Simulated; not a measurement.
# ZrO2 with a defect (O vacancy): a single-point run

Wanted: field gradients for ZrO2 with a defect (O vacancy).

Computed with an electronic-structure code (DFT, PBE, plane-wave PAW, default files, scalar-relativistic, unless a step's input says otherwise).

**1. The structure to begin with**

It takes space group P1 (No. 1, triclinic). Conventional cell: a = 6.791 Å, b = 7.319 Å, c = 7.319 Å, α = 90.59°, β = 116.46°, γ = 116.46°. Zr (site symmetry 1) has 6 O at 2.06 to 2.27 Å as nearest neighbours. Zr (site symmetry 1) is surrounded by 7 O at 2.05 to 2.27 Å. Zr (site symmetry 1) has 6 O at 2.05 to 2.27 Å as nearest neighbours. Only part of the 23 independent sites is listed.

The input asks for a charge of +1 e on the cell.

Coordinates:

```cif
data_structure
_symmetry_space_group_name_H-M 'P 1'
_symmetry_Int_Tables_number 1
_cell_length_a 7.4431
_cell_length_b 6.7908
_cell_length_c 7.3194
_cell_angle_alpha 63.543
_cell_angle_beta 65.376
_cell_angle_gamma 61.690
_cell_volume 281.52
loop_
_atom_site_label
_atom_site_type_symbol
_atom_site_fract_x
_atom_site_fract_y
_atom_site_fract_z
_atom_site_occupancy
Zr1 Zr 0.98625 0.22275 0.05345 1
Zr2 Zr 0.48625 0.72275 0.55345 1
Zr3 Zr 0.05345 0.23755 0.48625 1
Zr4 Zr 0.55345 0.73755 0.98625 1
Zr5 Zr 0.51375 0.27725 0.44655 1
Zr6 Zr 0.01375 0.77725 0.94655 1
Zr7 Zr 0.44655 0.26245 0.01375 1
Zr8 Zr 0.94655 0.76245 0.51375 1
O1 O 0.39305 0.08615 0.36285 1
O2 O 0.89305 0.58615 0.86285 1
O3 O 0.86285 0.15795 0.39305 1
O4 O 0.36285 0.65795 0.89305 1
O5 O 0.10695 0.41385 0.13715 1
O6 O 0.60695 0.91385 0.63715 1
O7 O 0.63715 0.34205 0.10695 1
O8 O 0.13715 0.84205 0.60695 1
O9 O 0.80420 0.54210 0.52730 1
O10 O 0.02730 0.12640 0.80420 1
O11 O 0.52730 0.62640 0.30420 1
O12 O 0.19580 0.45790 0.47270 1
O13 O 0.69580 0.95790 0.97270 1
O14 O 0.47270 0.37360 0.69580 1
O15 O 0.97270 0.87360 0.19580 1
```

**2. Running it**

File input.yaml:

```yaml
crystal:
  lattice:
    - [-0.8477618041, 5.2023, 5.2551587544]
    - [4.3009381959, 0.0, 5.2551587544]
    - [5.1487, 5.2023, 0.0]
  atoms:
    - { symbol: Zr, position: [0.98625, 0.22275, 0.05345], spin: 0.5 }
    - { symbol: Zr, position: [0.48625, 0.72275, 0.55345] }
    - { symbol: Zr, position: [0.05345, 0.23755, 0.48625] }
    - { symbol: Zr, position: [0.55345, 0.73755, 0.98625], spin: 0.5 }
    - { symbol: Zr, position: [0.51375, 0.27725, 0.44655] }
    - { symbol: Zr, position: [0.01375, 0.77725, 0.94655] }
    - { symbol: Zr, position: [0.44655, 0.26245, 0.01375], spin: 0.5 }
    - { symbol: Zr, position: [0.94655, 0.76245, 0.51375] }
    - { symbol: O, position: [0.39305, 0.08615, 0.36285] }
    - { symbol: O, position: [0.89305, 0.58615, 0.86285] }
    - { symbol: O, position: [0.86285, 0.15795, 0.39305] }
    - { symbol: O, position: [0.36285, 0.65795, 0.89305] }
    - { symbol: O, position: [0.10695, 0.41385, 0.13715] }
    - { symbol: O, position: [0.60695, 0.91385, 0.63715] }
    - { symbol: O, position: [0.63715, 0.34205, 0.10695] }
    - { symbol: O, position: [0.13715, 0.84205, 0.60695] }
    - { symbol: O, position: [0.8042, 0.5421, 0.5273] }
    - { symbol: O, position: [0.0273, 0.1264, 0.8042] }
    - { symbol: O, position: [0.5273, 0.6264, 0.3042] }
    - { symbol: O, position: [0.1958, 0.4579, 0.4727] }
    - { symbol: O, position: [0.6958, 0.9579, 0.9727] }
    - { symbol: O, position: [0.4727, 0.3736, 0.6958] }
    - { symbol: O, position: [0.9727, 0.8736, 0.1958] }
magnetization:
  spin_polarized: true
total_charge: 1
kpoints:
  mp_grid: { grid: [3, 3, 3] }
scf:
  occupations: { method: fermi_dirac, width: 0.01 }
  max_iter: 75
hamiltonian:
  xc: pbe
  pseudopotentials: { kind: paw }
output:
  forces: true
  stress: true
  populations: true
  efg:
    quadrupole_moments_barn: { Zr: -0.176, O: -0.02558 }
    contact_densities: true
basis:
  ecutwfc: 30
```

Started as:

```
> dft run input.yaml --threads 1 --pin off --max-ram 3072MiB --backend cpu --events-out ev --progress --plain --runs-dir out
```

Q: Will this input give a usable result? If not, why, and what should change?

This run ends as converged, with warnings (cutoff below recommended, gradients without spin orbit, seeded moment not kept). It gives a pressure of -1294 GPa and a largest force of 93.1 eV/Å, which is large.

In the input, basis.ecutwfc is 30. The basis cutoff is far too low: the plane waves can't represent the orbitals near the cores. The potentials' recommended cutoff is 420 eV.

To check: delete basis.ecutwfc (the default then holds).

Timing: of two timed runs behind this (inputs of 23 atoms), the shorter took 41 s of wall time and the longer 5.1 min, on one thread of Arm Neoverse V1. The hosts were shared, so the times are rough. The program was a development build.
